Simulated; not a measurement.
## Strain response of MnPt$_{3}$

Level of theory: DFT PBE, scalar-relativistic, plane waves, PAW. Settings: 420 eV cutoff, 14×14×14 k-mesh, Gaussian smearing of 0.10 eV, collinear spin.

Starting point, cell and atoms relaxed:

```
CELL_PARAMETERS angstrom
3.92662 0.00000 0.00000
0.00000 3.92662 0.00000
0.00000 0.00000 3.92662
ATOMIC_POSITIONS crystal
Mn 0.00000 0.00000 0.00000
Pt 0.00000 0.50000 0.50000
Pt 0.50000 0.00000 0.50000
Pt 0.50000 0.50000 0.00000
```

Deformation: biaxial strain in the a-b plane, with the length and tilt of c and the atoms relaxed, all within the symmetry that the strain leaves. Energies are extrapolated to zero smearing. Stress is positive in compression, on the Cartesian axes of the cell above. On this cell's mesh the reference holds a stress of up to 0.17 GPa.

Spin-orbit coupling is left out, which matters for the bands and energies of heavy elements.

```tsv
strain (%)	ΔE (meV/atom)	a (Å)	b (Å)	c (Å)	σxx (GPa)	σyy (GPa)	σzz (GPa)	moment (μB/cell)
-2.0	12.3	3.848	3.848	4.017	6.62	6.62	-0.01	4.27
-1.0	3.0	3.887	3.887	3.973	3.14	3.14	0.00	4.29
+0.0	0.0	3.927	3.927	3.927	0.17	0.17	0.17	4.31
+1.0	2.4	3.966	3.966	3.885	-2.56	-2.56	-0.01	4.32
```

Cost: 4 runs of about 23 core-minutes in all, on Intel Xeon Processor @ 2.70GHz (shared hosts).